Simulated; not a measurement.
Convergence of SrCd

```
CELL_PARAMETERS angstrom
4.00300 0.00000 0.00000
0.00000 4.00300 0.00000
0.00000 0.00000 4.00300
ATOMIC_POSITIONS crystal
Sr 0.50000 0.50000 0.50000
Cd 0.00000 0.00000 0.00000
```

Atom numbers follow the list: Sr1, Cd2.

The cell is COD entry 2310286, as deposited and not checked against the literature; nothing was relaxed.

The calculation used DFT, PBE, all-electron LAPW, scalar-relativistic.

The runs use a Γ-centred 10×10×10 k mesh, Fermi–Dirac smearing of 0.08 eV, basis error target 0.5 meV/atom, no spin polarisation. One setting is then changed at a time.

```
         k mesh  free energy less the base's (meV/atom)  P (GPa)  cutoff chosen (eV)
10×10×10 (base)                                     0.0     1.42                 148
          3×3×3                                     156     1.40                 148
          5×5×5                                       ?     1.11                 148
          8×8×8                                       ?     1.30                 148
       14×14×14                                     1.7     1.39                 148
```

(1) Fill in "free energy less the base's (meV/atom)" for the row "5×5×5".

(2) Give the missing entry: row "8×8×8", column "free energy less the base's (meV/atom)".

## Answers

(1) -17.9.

(2) 5.6.

Timing: 5 timed runs behind this (inputs of 2 atoms) took 2.4 to 32 s of wall time each (median 10 s), on one thread of Arm Neoverse V1 (where recorded). Launch command: `dft run input.yaml --threads 1 --pin off --max-ram 2048MiB --backend cpu --events-out ev --progress --plain --runs-dir out`. Some hosts were shared, so the times are rough. The program was a development build.
